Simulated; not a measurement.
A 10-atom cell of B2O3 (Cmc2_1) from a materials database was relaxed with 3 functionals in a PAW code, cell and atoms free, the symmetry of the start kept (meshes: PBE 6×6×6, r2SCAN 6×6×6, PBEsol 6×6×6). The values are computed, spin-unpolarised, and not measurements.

The PBEsol result:
```
B O
1.0
     3.91320   -2.31229    0.00000
     3.91320    2.31229    0.00000
     0.00000    0.00000    4.13475
B O
4 6
Direct
  0.32395 0.00634 0.43231
  0.67605 0.99366 0.93231
  0.00634 0.32395 0.93231
  0.99366 0.67605 0.43231
  0.24477 0.75523 0.49995
  0.75523 0.24477 0.99995
  0.66029 0.92084 0.58142
  0.33971 0.07916 0.08142
  0.92084 0.66029 0.08142
  0.07916 0.33971 0.58142
```

It is orthorhombic, Cmc2_1 (No. 36); conventional cell a = 7.826 Å, b = 4.625 Å, c = 4.135 Å, 7.48 Å³ an atom. B is surrounded by 4 O at 1.38–1.51 Å; O is surrounded by 2 B at 1.38 Å; O is surrounded by 3 B at 1.50–1.51 Å.

(1) How does the cell change with r2SCAN?

(2) How does the cell change with PBE?

Results:

(1) a = 7.808 Å, b = 4.617 Å, c = 4.132 Å; the volume differs by -0.5 % from PBEsol's. Around B lie 4 O at 1.38–1.51 Å; around O lie 2 B at 1.38 Å; around O lie 3 B at 1.49–1.51 Å.

(2) a = 7.870 Å, b = 4.669 Å, c = 4.169 Å; the volume differs by +2.4 % from PBEsol's. Around B lie 4 O at 1.38–1.53 Å; around O lie 2 B at 1.38 Å; around O lie 3 B at 1.51–1.53 Å.

Wall times with 10 atoms in the input: PBE band structure, 11 s; PBEsol relaxation, 28 s; PBE relaxation, 40 s; r2SCAN relaxation, 59 s. They ran on 4 threads of AMD EPYC (Zen 3). Launch command: `dft run input.yaml --threads 4 --pin off --max-ram 6451MiB --backend cpu --events-out ev --progress --plain --runs-dir out`. This isn't a like-for-like benchmark. The hosts were shared with other jobs. The program was a development build.
